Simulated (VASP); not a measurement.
Here is a VASP 6.6.1 calculation.

File POSCAR:

```
GaAs
1.0
    3.9935904432      0.0000000000      0.0000000000
   -1.9967952216      3.4585507761      0.0000000000
    0.0000000000      0.0000000000      6.5861091900
As Ga
2 2
Direct
    0.6666666667      0.3333333333      0.8740159000
    0.3333333333      0.6666666667      0.3740159000
    0.6666666667      0.3333333333      0.4999841000
    0.3333333333      0.6666666667      0.9999841000
```

INCAR.step1

```
PREC = Accurate ; ENCUT = 520
EDIFF = 1E-7 ; ISMEAR = -1
SIGMA = 0.05 ; LREAL = False
LASPH = True ; NELM = 60
ALGO = Normal ; ISIF = 2
LWAVE = False ; LCHARG = True
GGA = RE
```

KPOINTS.step1

```
Automatic mesh
0
Gamma
  8 8 4
```

INCAR.step2

```
PREC = Accurate ; ENCUT = 520
EDIFF = 1E-7 ; ISMEAR = 0
SIGMA = 0.05 ; LREAL = False
LASPH = True ; NELM = 60
ALGO = Normal ; ISIF = 2
LWAVE = False ; LCHARG = False
GGA = RE ; ICHARG = 11
```

KPOINTS.step2

```
path GMKGALHA,LM,KH
20
line-mode
reciprocal
 0.0000000000  0.0000000000  0.0000000000  G
 0.5000000000  0.0000000000  0.0000000000  M

 0.5000000000  0.0000000000  0.0000000000  M
 0.3333333333  0.3333333333  0.0000000000  K

 0.3333333333  0.3333333333  0.0000000000  K
 0.0000000000  0.0000000000  0.0000000000  G

 0.0000000000  0.0000000000  0.0000000000  G
 0.0000000000  0.0000000000  0.5000000000  A

 0.0000000000  0.0000000000  0.5000000000  A
 0.5000000000  0.0000000000  0.5000000000  L

 0.5000000000  0.0000000000  0.5000000000  L
 0.3333333333  0.3333333333  0.5000000000  H

 0.3333333333  0.3333333333  0.5000000000  H
 0.0000000000  0.0000000000  0.5000000000  A

 0.5000000000  0.0000000000  0.5000000000  L
 0.5000000000  0.0000000000  0.0000000000  M

 0.3333333333  0.3333333333  0.0000000000  K
 0.3333333333  0.3333333333  0.5000000000  H
```

Potentials or basis: VASP PAW PBE potentials, release 64 (As, Ga_d).

Run with:

```sh
$ cat potpaw_PBE.64/As/POTCAR potpaw_PBE.64/Ga_d/POTCAR > POTCAR
$ cp INCAR.step1 INCAR
$ cp KPOINTS.step1 KPOINTS
$ mpirun -np 1 vasp_std > vasp.out
$ cp INCAR.step2 INCAR
$ cp KPOINTS.step2 KPOINTS
$ mpirun -np 1 vasp_std > vasp.out
```

Task: Estimate the band gap along the path.

Result: 0.56 eV, direct.

Task: Predict the band gap on the k mesh.

Result: 0.56 eV, direct.

Levels at the corners of the path, in eV from the valence-band top:
| point | band 16 | band 17 | band 18 | band 19 | band 20 | band 21 |
| --- | --- | --- | --- | --- | --- | --- |
| Γ | -0.18 | 0.00 | 0.00 | 0.56 | 0.77 | 3.50 |
| M | -2.71 | -2.40 | -1.22 | 1.39 | 2.34 | 3.85 |
| M | -2.71 | -2.40 | -1.22 | 1.39 | 2.34 | 3.85 |
| K | -3.05 | -3.05 | -2.81 | 2.30 | 4.74 | 4.74 |
| K | -3.05 | -3.05 | -2.81 | 2.30 | 4.74 | 4.74 |
| Γ | -0.18 | 0.00 | 0.00 | 0.56 | 0.77 | 3.50 |
| Γ | -0.18 | 0.00 | 0.00 | 0.56 | 0.77 | 3.50 |
| A | -0.71 | -0.71 | -0.71 | 1.49 | 1.49 | 4.31 |
| A | -0.71 | -0.71 | -0.71 | 1.49 | 1.49 | 4.31 |
| L | -2.20 | -2.09 | -2.09 | 1.35 | 1.35 | 2.96 |
| L | -2.20 | -2.09 | -2.09 | 1.35 | 1.35 | 2.96 |
| H | -3.82 | -1.74 | -1.74 | 2.09 | 2.09 | 4.80 |
| H | -3.82 | -1.74 | -1.74 | 2.09 | 2.09 | 4.80 |
| A | -0.71 | -0.71 | -0.71 | 1.49 | 1.49 | 4.31 |
| L | -2.20 | -2.09 | -2.09 | 1.35 | 1.35 | 2.96 |
| M | -2.71 | -2.40 | -1.22 | 1.39 | 2.34 | 3.85 |
| K | -3.05 | -3.05 | -2.81 | 2.30 | 4.74 | 4.74 |
| H | -3.82 | -1.74 | -1.74 | 2.09 | 2.09 | 4.80 |

Caveat: the log is that of the step along the path at fixed density, whose energy, stress, charges and moments have no meaning; the PAW data sets were made with another functional, which shifts forces and pressure a little. revPBE gaps usually lie below the measured ones, often by a third to a half.

The revPBE band structure behind this (4 atoms in its input) took 3.9 min on one MPI rank of Intel Xeon Platinum 8559C (Emerald Rapids). The host was shared with other jobs, which can slow a run.
